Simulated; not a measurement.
# CuPd (P1): reference runs

How does CuPd come out in PBE? The cell is run as given.

Program: an electronic-structure code. These are calculated values, not measurements. Logs are shortened: lines on timing, memory, paths and dates and some standing lists are left out, and cuts for length are marked.

### Step 1. The cell of the first run

The typed cell holds 2 atoms: a = 2.670 Å, b = 2.670 Å, c = 4.188 Å, α = 90.00°, β = 90.00°, γ = 110.74°.

The cell comes from a database or a generator and needn't be the stable form of this composition.

### Step 2. Single point, PBE (all atoms moved at random, sigma 0.1 Å a component)

File input.yaml:

```yaml
crystal:
  lattice:
    - [1.517327, -2.19697, 0.0]
    - [1.517327, 2.19697, 0.0]
    - [0.0, 0.0, 4.187999]
  atoms:
    - { symbol: Cu, position: [0.96687825, 0.95740852, 0.01042408] }
    - { symbol: Pd, position: [0.53312175, 0.54259148, 0.48957592] }
kpoints:
  mp_grid: { grid: [11, 11, 7] }
scf:
  occupations: { method: fermi_dirac, width: 0.05 }
hamiltonian:
  xc: pbe
  pseudopotentials: { kind: all_electron, lapw: { basis_error: 0.001 } }
output:
  forces: true
  stress: true
  eigenvalues: true
  populations: true
```

Potentials or basis: all-electron LAPW, scalar-relativistic.

Launch:

```sh
$ dft run input.yaml --threads 2 --pin off --max-ram 6144MiB --backend cpu --events-out ev --progress --plain --runs-dir out
```

Log:

```text
Warning: RAYON_NUM_THREADS=2 ignored (pool sized by the plan → 2); use --threads N
Cu: projections on atomic orbitals take those of the free atom 1s2 2s2 2p6 3s2 3p6 3d10 4s1, of charge +0.00 (hamiltonian.pseudopotentials.projection_atoms)
Pd: projections on atomic orbitals take those of the free atom 1s2 2s2 2p6 3s2 3p6 3d10 4s2 4p6 4d10, of charge +0.00 (hamiltonian.pseudopotentials.projection_atoms)
LAPW: plane waves up to 9.666 Å⁻¹, error target 1.0e-3 eV per atom; small_component_spin mean_spin; Cu in spheres of 1.178 Å, 19 of its electrons in bands, Dirac shells []; Pd in spheres of 1.206 Å, 34 of its electrons in bands, Dirac shells [] (how accurate: hamiltonian.pseudopotentials.lapw.basis_error, Limitations)
Engine: dft, x86_64-unknown-linux-gnu
Pseudopotentials: kind: all_electron
Pseudopotential: Cu, LAPW, valence charge 19, lapw/all_electron/scalar/gaussian/Cu, Koelling and Harmon's equation, gaussian nucleus
Pseudopotential: Pd, LAPW, valence charge 34, lapw/all_electron/scalar/gaussian/Pd, Koelling and Harmon's equation, gaussian nucleus
Functional definition: PBE
  parameter kappa = 0.804
  parameter beta = 0.06672455060314922
  exchange = pbe_x(kappa = kappa, mu = beta*pi^2/3)
  correlation = pbe_c(beta = beta)
Crystal: 2 atoms, lattice volume = 27.922 Å³
Basis set: ecut = 355.99483281758825 eV, 435 PW (Γ), exchange–correlation at level 2
Bands: 32, of which v1, the nominal top of the filled ones, is band 27 counted from 1 (26 counted from 0)
Symmetry: 1 space group operations
Space group: P1 (ITA 1), of the structure as read, at distance tolerance 3.0e-5 Å
k-points: 424 of 847 (time reversal used)
Non-local potential: Cu, projectors of the file, none
Non-local potential: Pd, projectors of the file, none
Initial density: superposition of atomic densities (chi_scale 0.1, normalization cell, long waves kept (reshape's long-wave potential 0.00 eV rms))
Initial wavefunctions: plane waves of lowest kinetic energy (no species holds an atomic orbital)
Functional: x = pbe(κ = 0.804, μ = 0.2195149727645171), c = pbe(β = 0.06672455060314922)
iter 1 solved again at ethr=5.64e-3 eV; its pass at ethr=1.00e-1 eV (dr2=2.99e0 eV) is discarded
SCF iter   1: F=—  HF=-182342.745133 eV  |F-HF|=—  |Δ(HF+E_count)|=         —  Δρ=9.00e-2  dr2=2.99e0  ethr=5.64e-3  ⟨swp⟩=2.0  Hψ=83525  notcnv=0
preconditioner: auto → Kerker (q_TF=auto, 3.036 Å⁻¹)  [metal: Δε(μ)=0.005 eV  Ē_g=10.825 eV  σ=0.050 eV  W_gap=0.03  n_scr=18 (ndim 8)  ℏωp=32.2 eV  f_vac=0.000  D(μ)=1.92/eV (n_scr^D=22)]
iter 2 solved again at ethr=1.08e-4 eV; its pass at ethr=5.64e-3 eV (dr2=5.75e-2 eV) is discarded
SCF iter   2: F=—  HF=-182341.543365 eV  |F-HF|=—  |Δ(HF+E_count)|=    1.20e0  Δρ=1.48e-2  dr2=5.75e-2  ethr=1.08e-4  ⟨swp⟩=2.0  Hψ=66945  notcnv=0
SCF iter   3: F=—  HF=-182340.938659 eV  |F-HF|=—  |Δ(HF+E_count)|=   6.05e-1  Δρ=2.11e-2  dr2=1.21e-1  ethr=1.08e-4  ⟨swp⟩=3.0  Hψ=45479  notcnv=0
SCF iter   4: F=—  HF=-182340.981338 eV  |F-HF|=—  |Δ(HF+E_count)|=   4.27e-2  Δρ=2.15e-2  dr2=2.82e-1  ethr=1.08e-4  ⟨swp⟩=2.1  Hψ=40097  notcnv=0  recentre
SCF iter   5: F=—  HF=-182340.898088 eV  |F-HF|=—  |Δ(HF+E_count)|=   8.32e-2  Δρ=7.52e-3  dr2=2.71e-2  ethr=1.08e-4  ⟨swp⟩=2.0  Hψ=37599  notcnv=0
SCF iter   6: F=—  HF=-182340.901595 eV  |F-HF|=—  |Δ(HF+E_count)|=   3.51e-3  Δρ=2.01e-3  dr2=1.36e-3  ethr=5.11e-5  ⟨swp⟩=2.0  Hψ=38624  notcnv=0
SCF iter   7: F=—  HF=-182340.901615 eV  |F-HF|=—  |Δ(HF+E_count)|=   2.01e-5  Δρ=1.76e-3  dr2=1.24e-3  ethr=2.57e-6  ⟨swp⟩=2.0  Hψ=38860  notcnv=0
SCF iter   8: F=—  HF=-182340.901140 eV  |F-HF|=—  |Δ(HF+E_count)|=   4.76e-4  Δρ=2.83e-4  dr2=2.22e-5  ethr=2.34e-6  ⟨swp⟩=2.0  Hψ=38858  notcnv=0
SCF iter   9: F=—  HF=-182340.901142 eV  |F-HF|=—  |Δ(HF+E_count)|=   2.51e-6  Δρ=1.11e-4  dr2=9.84e-6  ethr=4.19e-8  ⟨swp⟩=2.0  Hψ=38860  notcnv=0
SCF iter  10: F=—  HF=-182340.901140 eV  |F-HF|=—  |Δ(HF+E_count)|=   2.22e-6  Δρ=3.13e-5  dr2=3.75e-7  ethr=1.86e-8  ⟨swp⟩=2.0  Hψ=38859  notcnv=0
SCF iter  11: F=-182340.901140 eV  HF=-182340.901140 eV  |F-HF|=1.83e-8  |Δ(HF+E_count)|=   1.06e-7  Δρ=1.13e-5  dr2=3.61e-8  ethr=7.07e-10  ⟨swp⟩=2.0  Hψ=38859  notcnv=0
SCF 1 converged in 11 iterations: F = -182340.901140 eV  dr2 = 3.61e-8
SCF converged after 11 iterations
Free energy (F): -182340.901140 eV
Harris-Foulkes:  -182340.901140 eV  (|F-HF|=1.83e-8)
Internal energy: -182340.891761 eV  (E = F + TS)
E sigma→0 (E₀):  -182340.896451 eV
Entropy (-TS):   -0.009378 eV (-4.689 meV/atom)
Fermi energy:    17.949400 eV
--- Per-component energies (eV) ---
  E_band       = -6531.732834
  E_kinetic    = 189105.609976
  E_xc         = -5763.664161
  E_electrostatic = -365682.837576  (all electrons and nuclei)
  E_smearing   = -0.009378  (= −TS)
  E_closure    = 0.000000  (closes the sum)
  E_atoms      = -182333.494541  (free atoms, spherical and without spin; not in F)
  Σ components = -182340.901140   (vs F -182340.901140, Δ=0.00e0)
  Basis errors (estimates in eV, not in F): energy 3.7e-4 per atom: plane waves 3.4e-4 (1.8e-4 summed), levels above the bands 3.8e-112, relativity 5.2e-8, radial functions 3.5e-5, core shells 1.2e-7; eigenvalues (radial functions only) 4.8e-7; not estimated: angular momenta, meshes, grids; target (lapw.basis_error) 1.0e-3; muffin-tin radii Cu 1.178 Å, Pd 1.206 Å
--- Forces (eV/Å), atoms counted from 1 ---
  atom   1  Cu     0.88298454    -0.02518135    -0.82770771
  atom   2  Pd    -0.88299599     0.02518144     0.82769897
  max |Σ_I F_I| component: 1.14e-5 eV/Å
--- Stress (GPa, compression-positive) ---
        1.321402      -0.189711      -3.441085
       -0.189711      -0.127594       0.073669
       -3.441085       0.073669       6.372450
  P = ⅓ Tr σ = 2.5221 GPa (25.221 kbar)
--- Band table (eV; the first three rows and the last of 424) ---
  k-point 0: bands = ["-496.5768", "-496.5732", "-496.5545", "-306.2126", "-306.2008", "-306.1919", "-306.1891", "-306.1784", "-93.8506", "-65.9885", "-51.2530", "-51.2286", "-51.1876", "-31.7043", "-31.6069", "-31.5204", "10.2950", "13.2385", "14.3536", "15.2722", "15.4413", "15.6696", "16.4751", "16.4869", "16.9243", "17.2456", "17.8317", "19.1046", "24.6950", "33.5506", "34.6394", "38.2974"]
  k-point 1: bands = ["-496.5768", "-496.5732", "-496.5545", "-306.2126", "-306.2008", "-306.1919", "-306.1891", "-306.1784", "-93.8506", "-65.9885", "-51.2529", "-51.2286", "-51.1876", "-31.7048", "-31.6069", "-31.5204", "10.4962", "13.2361", "14.3742", "15.3206", "15.4939", "15.6291", "16.4262", "16.4921", "16.8534", "17.2486", "17.7337", "18.2376", "25.9074", "33.7437", "34.9163", "37.8163"]
  k-point 2: bands = ["-496.5768", "-496.5732", "-496.5545", "-306.2126", "-306.2008", "-306.1919", "-306.1891", "-306.1784", "-93.8506", "-65.9885", "-51.2527", "-51.2286", "-51.1876", "-31.7059", "-31.6070", "-31.5204", "11.0749", "13.1676", "14.4245", "15.3455", "15.5359", "15.6345", "16.2988", "16.4983", "16.6797", "16.8867", "17.2547", "17.4888", "28.4106", "34.2985", "35.6142", "37.0952"]
  k-point 423: bands = ["-496.5768", "-496.5732", "-496.5545", "-306.2126", "-306.2008", "-306.1919", "-306.1891", "-306.1784", "-93.8478", "-65.9557", "-51.2573", "-51.2421", "-51.2035", "-31.8749", "-31.6678", "-31.5943", "13.5139", "13.8010", "14.5468", "15.0196", "15.2530", "15.5741", "16.3623", "16.6651", "17.0415", "17.2861", "18.7674", "21.7114", "24.9396", "27.8533", "30.1598", "31.8163"]
--- Löwdin populations: 2 sites ---
  site symbol       q [e]
     0     Cu     28.9732
     1     Pd     45.4759
  spilling = 0.007346 (of n_electrons = 75.000000)
```

Run time: 95 s. Hardware: 2 threads of AMD EPYC 7B13 (Zen 3), shared host; peak memory 1.2 GiB.

Results:

```yaml
Free_energy: -182340.9011 eV
Pressure: 2.5 GPa
Largest_force: 1.211 eV/Å
Band_gap_on_the_k_mesh: none (metal or under the smearing width)
```

Forces in eV/Å, atoms in the order of the input:
```
Cu   0.883 -0.025 -0.828
Pd  -0.883  0.025  0.828
```

Levels at points of the mesh, in eV from the Fermi level:
| k point | band 24 | band 25 | band 26 | band 27 | band 28 | band 29 |
| --- | --- | --- | --- | --- | --- | --- |
| (0.00, 0.00, 0.00) | -1.46 | -1.03 | -0.70 | -0.12 | 1.16 | 6.75 |

Caveat: forces of over 1 eV/Å show positions far from the minimum, so gaps and moduli don't describe the material at rest.
